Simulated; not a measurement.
## NbW: what changed settings do

The reference input for the program (plane-wave DFT with PAW):

```yaml
crystal:
  lattice:
    - [1.61742925, -2.2736268592, 0.0]
    - [1.61742925, 2.2736268592, 0.0]
    - [0.0, 0.0, 4.5984946638]
  atoms:
    - { symbol: Nb, position: [0.0, 0.0, 0.0] }
    - { symbol: W, position: [0.5, 0.5, 0.5] }
basis:
  ecutwfc: 420
kpoints:
  mp_grid: { grid: [6, 6, 4] }
hamiltonian:
  xc: pbe
scf:
  occupations: { method: gaussian, width: 0.1 }
output:
  forces: true
  stress: true
  eigenvalues: true
```

Command:

```bash
dft run input.yaml --threads 1 --pin off --max-ram 1331MiB --backend cpu --events-out ev --progress --plain --runs-dir out
```

The run converges in 6 SCF iterations on 39 irreducible k-points: pressure 0.27 GPa, no gap.

Settings here are deliberately varied, not converged. Each trial's input is given as a difference from the reference's; energies are extrapolated to zero smearing where there is one, and pressure is positive in compression.

**Question.** Trial 1:

```diff
 scf:
-  occupations: { method: gaussian, width: 0.1 }
+  occupations: { method: tetrahedron_uncorrected }
```

What happens?

**Answer.** The run converges in 6 SCF iterations on 39 irreducible k-points: energy 117 meV per atom above the reference, pressure 2.67 GPa, no gap. It warns that the printed bands weren't solved further after the SCF.

**Question.** Trial 2:

```diff
 basis:
-  ecutwfc: 420
+  ecutwfc: 290
```

What happens?

**Answer.** The run converges in 6 SCF iterations on 39 irreducible k-points: energy 61.2 meV per atom above the reference, pressure 0.24 GPa, no gap. It warns that the cutoff lies under the recommended one, 420 eV for these potentials.

Time and hardware: 3 timed runs behind this (PBE single point; inputs of 2 atoms) took 1.9 to 5.5 s of wall time each, on one thread (processor not recorded). The program was a development build.
